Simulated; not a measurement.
LuN:

```
Lu N
1.0
     0.00000    2.38300    2.38300
     2.38300    0.00000    2.38300
     2.38300    2.38300    0.00000
Lu N
1 1
Cartesian
  0.0000 0.0000 0.0000
  2.3830 2.3830 2.3830
```

Base run:

```yaml
Program: an electronic-structure code
Functional: PBE
Potentials_or_basis: all-electron LAPW, scalar-relativistic
Cutoff: 307 eV (chosen from the basis error)
Basis_error_allowed: 0.001 eV/atom
k_mesh: 10 × 10 × 10
Occupations: fermi-dirac, width 0.05 eV
Spin: no spin polarisation
```

Its results: pressure -0.4 GPa.

The run is repeated on the same cell with these changes: functional from PBE to PBEsol. What comes out?

Pressure -6.9 GPa.

PBEsol binds more tightly than PBE, so the same cell stands under less pressure.

Time and hardware: of two timed runs behind this (inputs of 2 atoms), the shorter needed 16 s of wall time and the longer 17 s, on one thread of Arm Neoverse V2. The hosts were shared, and the program was a development build.
